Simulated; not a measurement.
A plane-wave DFT run (scalar-relativistic PAW potentials unless the input names others): input and command.

```yaml
crystal:
  lattice:
    - [-6.6192623098, 6.6192623098, 6.6192623098]
    - [6.6192623098, -6.6192623098, 6.6192623098]
    - [6.6192623098, 6.6192623098, -6.6192623098]
  atoms:
    - { symbol: Ba, position: [0.0, 0.25, 0.75] }
    - { symbol: Cd, position: [0.0, 0.505342971, 0.4943986898] }
    - { symbol: Cd, position: [0.0, 0.75, 0.25] }
    - { symbol: Cd, position: [0.255342971, -0.0056013102, 0.75] }
    - { symbol: Cd, position: [0.0, -0.0056013102, 0.005342971] }
    - { symbol: Cd, position: [0.255342971, 0.25, 0.4943986898] }
    - { symbol: Cd, position: [0.2556013102, 0.5056013102, 0.2609442812] }
    - { symbol: Cd, position: [0.5, 0.75, 0.75] }
    - { symbol: Cd, position: [0.2556013102, 0.7609442812, 0.0056013102] }
    - { symbol: Cd, position: [0.4890557188, -0.005342971, 0.494657029] }
    - { symbol: Cd, position: [0.5, 0.25, 0.25] }
    - { symbol: Cd, position: [0.7443986898, 0.505342971, 0.75] }
    - { symbol: Cd, position: [0.5109442812, 0.5056013102, 0.0056013102] }
    - { symbol: Cd, position: [0.744657029, 0.7390557188, 0.494657029] }
    - { symbol: Cd, position: [0.744657029, -0.005342971, 0.2390557188] }
    - { symbol: Cd, position: [0.7443986898, 0.25, 0.005342971] }
    - { symbol: Te, position: [0.2860775887, 0.5360775887, 0.0360775887] }
    - { symbol: Te, position: [0.251222572, 0.7455420306, 0.75] }
    - { symbol: Te, position: [0.2443194586, -0.001222572, 0.498777428] }
    - { symbol: Te, position: [0.4955420306, 0.25, 0.001222572] }
    - { symbol: Te, position: [0.251222572, 0.25, 0.2455420306] }
    - { symbol: Te, position: [0.4955420306, 0.501222572, 0.75] }
    - { symbol: Te, position: [0.5044579694, 0.7544579694, 0.5056805414] }
    - { symbol: Te, position: [0.748777428, -0.001222572, -0.0056805414] }
    - { symbol: Te, position: [0.5044579694, 0.0056805414, 0.2544579694] }
    - { symbol: Te, position: [0.7139224113, 0.25, 0.75] }
    - { symbol: Te, position: [0.748777428, 0.4943194586, 0.498777428] }
    - { symbol: Te, position: [0.0, 0.7455420306, 0.001222572] }
    - { symbol: Te, position: [0.7556805414, 0.7544579694, 0.2544579694] }
    - { symbol: Te, position: [0.0, -0.0360775887, 0.75] }
    - { symbol: Te, position: [0.0, 0.25, 0.4639224113] }
    - { symbol: Te, position: [0.0, 0.501222572, 0.2455420306] }
  host:
    lattice:
      - [0.0, 3.3096311549, 3.3096311549]
      - [3.3096311549, 0.0, 3.3096311549]
      - [3.3096311549, 3.3096311549, 0.0]
    atoms:
      - { symbol: Cd, position: [0.0, 0.0, 0.0] }
      - { symbol: Te, position: [0.25, 0.25, 0.25] }
basis:
  ecutwfc: 420
  xc_grid: 2
  ecutrho_ratio: 1
kpoints:
  mp_grid: { grid: [2, 2, 2], shift: [0.5, 0.5, 0.5] }
hamiltonian:
  xc: pbe
scf:
  occupations: { method: gaussian, width: 0.01 }
  max_iter: 80
output:
  forces: true
  eigenvalues: true
```

```bash
dft run input.yaml --threads 4 --pin off --max-ram 10240MiB --backend cpu --events-out ev --progress --plain --runs-dir out
```

Abridged log:
```
Pseudopotentials: kind: paw
Pseudopotential: Ba, paw, valence charge 10, recommended cutoff 420 eV (normal)
Pseudopotential: Cd, paw, valence charge 20, recommended cutoff 420 eV (normal)
Pseudopotential: Te, paw, valence charge 16, recommended cutoff 420 eV (normal)
Functional definition: PBE
Crystal: 32 atoms, lattice volume = 1160.082 Å³
Basis set: ecut = 420 eV, 22663 PW (Γ), exchange–correlation on 120×120×120 points (8 copies of the dense FFT grid, shifted against one another)
Bands: 340, of which v1, the nominal top of the filled ones, is band 283 counted from 1 (282 counted from 0)
Symmetry: 24 space group operations
Space group: I-43m (ITA 217), of the structure as read, at distance tolerance 1.1e-4 Å
k-points: 2 of 8 (time reversal used)
Initial density: superposition of atomic densities (neutral atoms: chi_scale 0, normalization atom), corrected by the library's trained network
Initial wavefunctions: pseudopotential atomic-orbital guess
Functional: x = pbe(κ = 0.804, μ = 0.21951497), c = pbe(β = 0.06672455)
SCF iter   1: F=—  HF=-241465.647862 eV  |F-HF|=—  |Δ(HF+E_count)|=         —  Δρ=2.32e-3  dr2=7.15e-2  ethr=1.77e-3  ⟨swp⟩=6.0  Hψ=2427  notcnv=0  defer=73
SCF iter   2: F=—  HF=-241465.667811 eV  |F-HF|=—  |Δ(HF+E_count)|=   1.99e-2  Δρ=1.24e-3  dr2=1.47e-2  ethr=1.26e-5  ⟨swp⟩=3.0  Hψ=1918  notcnv=0  defer=106
SCF iter   3: F=—  HF=-241465.681944 eV  |F-HF|=—  |Δ(HF+E_count)|=   1.41e-2  Δρ=3.80e-4  dr2=1.34e-3  ethr=2.60e-6  ⟨swp⟩=3.0  Hψ=1172  notcnv=0  defer=82
automatic band count: iteration 3 solves 328 bands in place of 340: the levels show a gap, and the empty bands left out lie too high to hold charge; the band table lists the bands solved (type scf.n_extra_bands for more)
SCF iter   4: F=—  HF=-241465.682895 eV  |F-HF|=—  |Δ(HF+E_count)|=   9.52e-4  Δρ=1.11e-4  dr2=1.77e-4  ethr=2.37e-7  ⟨swp⟩=2.5  Hψ=1142  notcnv=0  defer=82
SCF iter   5: F=—  HF=-241465.683072 eV  |F-HF|=—  |Δ(HF+E_count)|=   1.77e-4  Δρ=3.17e-5  dr2=2.06e-5  ethr=3.13e-8  ⟨swp⟩=3.0  Hψ=1146  notcnv=0  defer=82
SCF iter   6: F=—  HF=-241465.685845 eV  |F-HF|=—  |Δ(HF+E_count)|=   2.77e-3  Δρ=1.74e-5  dr2=2.33e-6  ethr=3.65e-9  ⟨swp⟩=3.0  Hψ=1692  notcnv=0  defer=82
SCF iter   7: F=—  HF=-241465.685850 eV  |F-HF|=—  |Δ(HF+E_count)|=   5.32e-6  Δρ=5.32e-6  dr2=3.23e-7  ethr=4.12e-10  ⟨swp⟩=2.0  Hψ=1140  notcnv=0  defer=82
SCF iter   8: F=-241465.685851 eV  HF=-241465.685851 eV  |F-HF|=9.26e-9  |Δ(HF+E_count)|=   5.58e-7  Δρ=1.46e-6  dr2=5.24e-8  ethr=1.77e-11  ⟨swp⟩=12.5  Hψ=4197  notcnv=0
SCF 1 converged in 8 iterations: F = -241465.685851 eV  dr2 = 5.24e-8
SCF converged after 8 iterations
Free energy (F): -241465.685851 eV
Harris-Foulkes:  -241465.685851 eV  (|F-HF|=9.26e-9)
Internal energy: -241465.685851 eV  (E = F + TS)
E sigma→0 (E₀):  -241465.685851 eV
Fermi energy:    7.568039 eV
--- Forces (eV/Å), atoms counted from 1 ---
  atom   1  Ba     0.00000000     0.00000000     0.00000000
  atom   2  Cd    -0.02085766    -0.05344708     0.05344708
  atom   3  Cd     0.00000000     0.00000000     0.00000000
  atom   4  Cd    -0.05344708     0.05344708    -0.02085766
  atom   5  Cd    -0.02085766     0.05344708    -0.05344708
  atom   6  Cd    -0.05344708    -0.02085766     0.05344708
  atom   7  Cd     0.05344708     0.05344708     0.02085766
  atom   8  Cd     0.00000000     0.00000000     0.00000000
  atom   9  Cd     0.05344708     0.02085766     0.05344708
  atom  10  Cd     0.02085766    -0.05344708    -0.05344708
  atom  11  Cd     0.00000000     0.00000000     0.00000000
  atom  12  Cd     0.05344708    -0.05344708    -0.02085766
  atom  13  Cd     0.02085766     0.05344708     0.05344708
  atom  14  Cd    -0.05344708     0.02085766    -0.05344708
  atom  15  Cd    -0.05344708    -0.05344708     0.02085766
  atom  16  Cd     0.05344708    -0.02085766    -0.05344708
  atom  17  Te    -0.02468304    -0.02468304    -0.02468304
  atom  18  Te    -0.01463794     0.01463794     0.00477219
  atom  19  Te    -0.00477219    -0.01463794    -0.01463794
  atom  20  Te     0.01463794     0.00477219    -0.01463794
  atom  21  Te    -0.01463794     0.00477219     0.01463794
  atom  22  Te     0.01463794    -0.01463794     0.00477219
  atom  23  Te     0.01463794     0.01463794    -0.00477219
  atom  24  Te    -0.01463794    -0.01463794    -0.00477219
  atom  25  Te     0.01463794    -0.00477219     0.01463794
  atom  26  Te    -0.02468304     0.02468304     0.02468304
  atom  27  Te    -0.01463794    -0.00477219    -0.01463794
  atom  28  Te     0.00477219     0.01463794    -0.01463794
  atom  29  Te    -0.00477219     0.01463794     0.01463794
  atom  30  Te     0.02468304    -0.02468304     0.02468304
  atom  31  Te     0.02468304     0.02468304    -0.02468304
  atom  32  Te     0.00477219    -0.01463794     0.01463794
```

What is wrong with this input?

The fault is a density cutoff too low for products of the waves, which reach up to 4 times the waves' cutoff (basis.ecutrho_ratio: not typed → 1, the first being the value of the sound run). Setting it back cures it. The log, from which this was withheld above, says: «Warning: basis.ecutrho_ratio = 1 (ecutrho = 420 eV) is below the records' recommended 1680 eV» «settings of this run that can trade accuracy for cost: basis.ecutrho_ratio < 4. Do not mix this run's numbers with those of runs without the same settings; the input reference describes each key» The run converged all the same, with an energy at zero smearing 114 meV/atom below the reference's, largest force 0.078 eV/Å, gap on the mesh 2.10 eV, so convergence alone doesn't show that an input is right. A reference run on usual settings, whose relaxation ended at this geometry, converged, and the end of its own relaxation has largest force 0.006 eV/Å, gap on the mesh 2.11 eV.

Time: 17 s on 4 threads of Intel(R) Xeon(R) 6975P-C (Granite Rapids) (shared host), peak memory 3.4 GiB.